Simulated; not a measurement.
**Calculated with an electronic-structure code: TaF3, settings compared**

Input:

```yaml
crystal:
  lattice:
    - [3.872319, 0.0, 0.0]
    - [0.0, 3.872319, 0.0]
    - [0.0, 0.0, 3.872319]
  atoms:
    - { symbol: Ta, position: [0.0, 0.0, 0.0] }
    - { symbol: F, position: [0.5, 0.0, 0.0] }
    - { symbol: F, position: [0.0, 0.5, 0.0] }
    - { symbol: F, position: [0.0, 0.0, 0.5] }
  symmetry: { tolerance: 0.0003 }
kpoints:
  mp_grid: { grid: [5, 5, 5], shift: [0, 0, 0] }
magnetization:
  spin_polarized: false
scf:
  occupations: { method: fermi_dirac }
hamiltonian:
  pseudopotentials: { kind: paw }
  xc: r2scan
basis:
  ecutwfc: 500
output:
  forces: true
  stress: true
  eigenvalues: true
  write_density: true
  write_potential: true
  elf: true
  volumetric_format: npy
relax:
  max_steps: 40
  cell: {}
```

The command:

```bash
dft run input.yaml --threads 1 --pin off --max-ram 2560MiB --backend cpu --events-out ev --progress --plain --runs-dir out
```

Origin of the cell: a database entry, scaled a little.

The smearing width isn't typed, so it takes its default of 0.1 eV.

Output of this run (shortened):

```
SCF iter   1: F=—  HF=-12374.370652 eV  Δρ=7.04e-3  dr2=2.04e-2  dr2_τ=1.94e-1
SCF iter   2: F=—  HF=-12374.487941 eV  Δρ=2.08e-3  dr2=1.99e-3  dr2_τ=3.30e-4
SCF iter   3: F=—  HF=-12374.487967 eV  Δρ=1.03e-3  dr2=4.76e-4  dr2_τ=3.28e-5
SCF iter   4: F=—  HF=-12374.487871 eV  Δρ=4.53e-4  dr2=4.83e-5  dr2_τ=1.46e-5
SCF iter   5: F=—  HF=-12374.487872 eV  Δρ=1.97e-4  dr2=1.27e-5  dr2_τ=1.37e-6
SCF iter   6: F=—  HF=-12374.487868 eV  Δρ=5.45e-5  dr2=7.49e-7  dr2_τ=1.15e-7
SCF iter   7: F=-12374.487868 eV  HF=-12374.487868 eV  Δρ=9.43e-6  dr2=1.77e-8  dr2_τ=3.27e-9
relax step   1: F+E_penalty+E_count = -12374.487868 eV  Δ(F+E_penalty+E_count) = +0.000e0 eV  max|allowed force component| = 0.0 eV/Å  Δτ_max = 0.0000 Å  P = +27.123 GPa  Ω = 58.065 Å³  (7 SC […]
relax step   2: F+E_penalty+E_count = -12375.217813 eV  Δ(F+E_penalty+E_count) = -7.299e-1 eV  max|allowed force component| = 0.0 eV/Å  Δτ_max = 0.0000 Å  P = +4.123 GPa  Ω = 66.258 Å³  energ […]
relax step   3: F+E_penalty+E_count = -12375.243295 eV  Δ(F+E_penalty+E_count) = -2.548e-2 eV  max|allowed force component| = 0.0 eV/Å  Δτ_max = 0.0000 Å  P = +0.919 GPa  Ω = 67.975 Å³  energ […]
relax step   4: F+E_penalty+E_count = -12375.244493 eV  Δ(F+E_penalty+E_count) = -1.198e-3 eV  max|allowed force component| = 0.0 eV/Å  Δτ_max = 0.0000 Å  P = +0.050 GPa  Ω = 68.485 Å³  energ […]
relax step   5: F+E_penalty+E_count = -12375.248975 eV  Δ(F+E_penalty+E_count) = -4.482e-3 eV  max|allowed force component| = 0.0 eV/Å  Δτ_max = 0.0000 Å  P = -0.003 GPa  Ω = 68.485 Å³  stress off target by 2.81e-3 GPa […]
SCF 5 converged in 7 iterations: F = -12375.248975 eV  dr2 = 2.95e-12
basis re-selected at this cell: Δ(F+E_penalty+E_count) = -4.482e-3 eV, ΔP = -0.052 GPa vs the last step (what re-selecting the basis moved, of the pressure what is left beyond the Pulay corre […]
SCF converged after 7 iterations
Free energy (F): -12375.248975 eV
Harris-Foulkes:  -12375.248975 eV  (|F-HF|=7.28e-12)
Internal energy: -12375.147246 eV  (E = F + TS)
E sigma→0 (E₀):  -12375.198111 eV
Entropy (-TS):   -0.101729 eV (-25.432 meV/atom)
Fermi energy:    8.031223 eV
--- Per-component energies (eV) ---
  E_band       = -450.385139
  E_kinetic    = 993.814722
  E_local      = -3496.846843  (includes V_loc(G=0)·N_el)
  E_nonlocal   = 233.110642
  E_hartree    = 1339.332838
  E_xc         = -439.799375
  E_vxc        = -566.699940  (∫ρ·V_xc dr)
  E_paw        = -9032.563950  (= ΣΔE_a)
  E_vpaw       = -328.816447  (= ΣTr[D̂ρ^β])
  E_aug_tail   = 0.003205  (compensation charges beyond the density's cutoff)
  E_vtau       = 36.383910  (kinetic-family band-sum trace: ∫τ·v_τ [+ j·A + Jᵃ·Aᵃ] dr)
  E_ewald      = -1971.348029
  E_core_change = -0.850455  (= ΣΔE_core)
  E_smearing   = -0.101729  (= −TS)
  Σ components = -12375.248975   (vs F -12375.248975, Δ=0.00e0)
--- Forces (eV/Å), atoms counted from 1 ---
  atom   1  Ta     0.000000     0.000000    -0.000000
  atom   2  F     -0.000000     0.000000    -0.000000
  atom   3  F     -0.000000     0.000000    -0.000000
  atom   4  F     -0.000000     0.000000     0.000000
  max |Σ_I F_I| component: 0.0 eV/Å
--- Stress (GPa, compression-positive) ---
       -0.002805      -0.000000       0.000000
       -0.000000      -0.002805       0.000000
        0.000000       0.000000      -0.002805
  P = ⅓ Tr σ = -0.0028 GPa (-0.028 kbar)
--- Relaxed structure (4 steps of the walk, 4 accepted, 1 SCFs on fresh bases) ---
  F+E_penalty+E_count = -12375.248975 eV   max|allowed force component| = 0.0 eV/Å   (the final SCF, on the basis selected at the relaxed cell)
  cell:  # Å, volume = 68.4846 Å³
    - [4.091328, 0.0, 0.0]
    - [0.0, 4.091328, 0.0]
    - [0.0, 0.0, 4.091328]
  atoms:
    - { symbol: Ta, position: [0.0, 0.0, 0.0] }
    - { symbol: F, position: [0.5, 0.0, 0.0] }
    - { symbol: F, position: [0.0, 0.5, 0.0] }
    - { symbol: F, position: [0.0, 0.0, 0.5] }
```

The same input was run again with these changes:

1. `hamiltonian.xc` r2scan → pbesol; `scf.occupations.method` fermi_dirac → methfessel_paxton; `scf.occupations.width` default → 0.3; `kpoints.mp_grid.grid` [5, 5, 5] → [4, 4, 4]
2. `scf.lower_state_search` default → standard; `hamiltonian.hubbard` default → { sites: [{ species: Ta, l: d, u_eff: 2.0 }], double_counting: amf }; `scf.convergence.dr2_threshold` default → 1.0e-11
3. `scf.initial_density.chi_scale` default → 0.0
4. `relax.max_displacement` default → 5.0; `scf.max_iter` default → 60

```csv
run,end,SCF iterations,volume (Å³/atom),max force component (eV/Å),moment (μB),ΔE(σ→0) (meV/atom)
base,converged,32,17.12,0.000,–,0
1,converged,42,16.90,0.000,–,–
2,converged,82,17.15,0.000,–,–
3,converged,46,17.12,0.000,–,0.00
4,converged,32,17.12,0.000,–,0.01
```

Energies are compared only where functional, datasets, charge and starting cell are the same.

Not properties of the system: run 1 (too coarse or loose: `scf.occupations.width` = 0.3, `kpoints.mp_grid.grid` = [4, 4, 4]).

Caveats of the base run: no moments, though an odd count or open d shells may carry them; no spin-orbit coupling, though heavy elements are present; the k mesh is coarse if the cell is a metal; the relaxation held the start's symmetry, so the end may be a saddle point.

Run 1: wide smearing.
Run 2: the end state was compared with a single point and may differ.

The base run took 15 s on 1 thread of Arm Neoverse V2, on a shared host, peak memory 0.42 GiB, from the program's own first density.
